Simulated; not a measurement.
## Clamped-ion strain scan in SnClF

These are results of DFT PBEsol, scalar-relativistic, plane waves, PAW, not measurements. Settings: plane waves to 420 eV, k-mesh 8×8×4 (Γ-centred), Gaussian smearing 0.05 eV. No spin polarisation. Energies are free energies at this smearing, counted from the undisturbed cell; pressure is positive in compression.

The starting cell (relaxed at this level; it needn't be the usual structure):

```
CELL_PARAMETERS angstrom
3.97126 0.00000 0.00000
0.00000 3.97126 0.00000
0.00000 0.00000 7.24200
ATOMIC_POSITIONS crystal
Sn 0.00000 0.50000 0.79594
Sn 0.50000 0.00000 0.20406
Cl 0.50000 0.00000 0.65124
Cl 0.00000 0.50000 0.34876
F 0.50000 0.50000 0.00000
F 0.00000 0.00000 0.00000
```

The cell is strained by ε times the Voigt pattern (0, 0, 0, 0, 1, 0) (xx, yy, zz, yz, xz, xy; engineering shear) with fractional coordinates fixed.

```tsv
ε	ΔE (meV/atom)	stress summed along the pattern (GPa, tension positive)	pressure (GPa)	gap on the mesh (eV)
-0.0400	2.5	-1.04	0.1	2.30
-0.0200	0.6	-0.52	0.0	2.30
0.0000	0.0	0.00	0.0	2.30
0.0100	0.2	0.26	0.0	2.30
0.0250	1.0	0.65	0.0	2.30
0.0300	1.4	0.78	0.0	2.30
0.0350	1.9	0.91	0.1	2.30
```

By symmetry 0.0400 repeats -0.0400, -0.0300 repeats 0.0300, 0.0200 repeats -0.0200, -0.0100 repeats 0.0100 in energy, with the opposite slope along the path.

Cost: 7 runs of about 3.8 core-minutes in all, on Intel Xeon Processor @ 2.50GHz (Skylake/Cascade Lake) (shared hosts).